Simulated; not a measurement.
BeI2: all-electron results

```xyz
6
Lattice="-3.0125 5.6580 3.0175 3.0125 -5.6580 3.0175 3.0125 5.6580 -3.0175" Properties=species:S:1:pos:R:3 pbc="T T T"
Be    0.0000    0.0000    1.5088
Be    0.0000    0.0000    4.5263
I     1.3334    1.3365    0.0000
I     1.6791    4.3215    3.0175
I     1.3334   -1.3365    3.0175
I     1.6791    6.9945    0.0000
```

Atoms are numbered in the order listed.

The conventional cell has a = 6.025 Å, b = 11.316 Å, c = 6.035 Å, α = 90.00°, β = 90.00°, γ = 90.00°. Be (atom 1) has 4 I at 2.42 Å as nearest neighbours. I (atom 3) has 2 Be at 2.42 Å as nearest neighbours.

The cell is COD entry 1526852, as deposited and not checked against the literature; nothing was relaxed.

Spin–orbit coupling is left out, though it moves levels of the heavy atoms by tenths of an eV or more.

All numbers are computed: DFT, PBE, all-electron LAPW, scalar-relativistic; DFT, PBE, PAW with the program's default frozen-core files, scalar-relativistic; DFT, PBE, all-electron PAW with datasets made for the crystal, scalar-relativistic.

For LAPW: a Γ-centred 4×5×4 k mesh, Fermi–Dirac smearing of 0.01 eV, basis error target 1 meV/atom, no spin polarisation; this mesh doesn't keep the crystal's whole symmetry, which leaves small spurious terms. PAW takes a cutoff of 420 eV at this cell. The crystal-made all-electron datasets (AE datasets) take a cutoff of 160 eV at this cell. The runs share mesh, smearing and spin set-up. Values come from LAPW unless marked.

Spin–orbit coupling is left out, which moves gradients at and beside heavy atoms by some per cent and at worst by a factor of two.

```yaml
Pressure_at_this_cell: 1.00 GPa
Largest_force: 0.0008 Ry/bohr on I3
Löwdin_charges_with_0.84_e_of_the_cell_spilling_out_of_the_atomic_basis_so_their_sizes_and_signs_hang_on_that_basis: Be1 1.31, I3 -0.44 e
Stress_xx_yy_zz_compression_positive: 1.07, 1.05, 0.88 GPa
Band_gap: 3.85 eV, indirect from the line Σ0 (-0.321, 0.321, 0.321)–Γ to the line G0 (0.679, -0.321, 0.321)–X (0.5, -0.5, 0.5)
Field_gradients_Vzz_crystal-made_datasets: Be1 0.0, I3 -37.1 in 10²¹ V/m²
Volume_per_atom: 34.29 Å³
```

Problem. Predict this quantity. Bader charges (from the PAW run).

Solution. Be1 +1.56, I3 -0.78 e.

Problem. Predict this quantity. Smallest direct gap on the path.

Solution. 4.12 eV.

Run times: 3 timed runs behind this (inputs of 6 atoms) needed 32 to 98 s of wall time each, on 2 threads (processor not recorded). The program was a development build.
